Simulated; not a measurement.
## Electric field gradients in Rb₂CO₃

The cell is a structure deposited in the COD whose atoms were relaxed with PBE, the cell held.

Space group P2_1/c (No. 14); a = 5.8745, b = 10.1290, c = 7.3073 Å, β = 97.29°.

```
site  Wyckoff  site symmetry       x       y       z
 Rb1       4e              1  0.2612  0.7705  0.5284
 Rb5       4e              1  0.2414  0.4178  0.6966
   C       4e              1  0.2475  0.4173  0.2547
 O13       4e              1  0.0653  0.3484  0.2752
 O17       4e              1  0.2619  0.5389  0.3135
 O21       4e              1  0.4143  0.3650  0.1791
```

One atom of each set is listed.

Computed with an electronic-structure code: DFT, PBE, plane waves and PAW, scalar-relativistic, 420 eV cutoff, Γ-centred 4×2×3 k-points, Fermi–Dirac smearing 0.02 eV.

V_zz is the principal component of the electric field gradient with the largest magnitude, η = (V_xx − V_yy)/V_zz and C_Q = eQV_zz/h.

Rb-85: I = 5/2, Q = 276.0 mb; ¹⁷O: I = 5/2, Q = -25.58 mb. Nuclear quadrupole moments: year-2017 set (Pyykkö).

Problem. Give the quadrupolar parameters of the distinct sites.

Solution. 

| site | atoms | first shell | V_zz (10²¹ V/m²) | η | C_Q (MHz) |
| --- | --- | --- | --- | --- | --- |
| Rb1 | 4 | 6 O at 2.75–3.01 Å | 2.79 | 0.72 | 18.6 |
| Rb5 | 4 | 9 O at 2.96–3.58 Å; also 5 C at 3.23–4.07 Å, 6 Rb at 3.65–4.06 Å, 1 O at 4.07 Å | 6.14 | 0.29 | 40.9 |
| C | 4 | 3 O at 1.30 Å | 2.56 | 0.04 | – |
| O13 | 4 | 1 C at 1.30 Å; also 5 Rb at 2.81–3.20 Å | -11.96 | 0.96 | 7.40 |
| O17 | 4 | 1 C at 1.30 Å; also 5 Rb at 2.82–3.07 Å | -11.93 | 0.98 | 7.38 |
| O21 | 4 | 1 C at 1.30 Å; also 4 Rb at 2.75–3.05 Å | -12.00 | 0.93 | 7.42 |

At C V_zz stands upright on the plane through its three neighbours (within 1°).

C has no stable isotope with a ground-state quadrupole moment in the table, so no C_Q is given.

Without spin–orbit coupling (the program notes it for Rb) the gradients can shift by some per cent, and by up to a factor of two, as the program warns. Where η is near 1 the sign of V_zz means little.

Time and hardware: the run behind this (24 atoms in its input) took 74 s on 4 threads of Arm Neoverse V1. Command: `dft run input.yaml --threads 4 --pin off --max-ram 8192MiB --backend cpu --events-out ev --progress --plain --runs-dir out`. The host was shared with other jobs. The program was a development build.
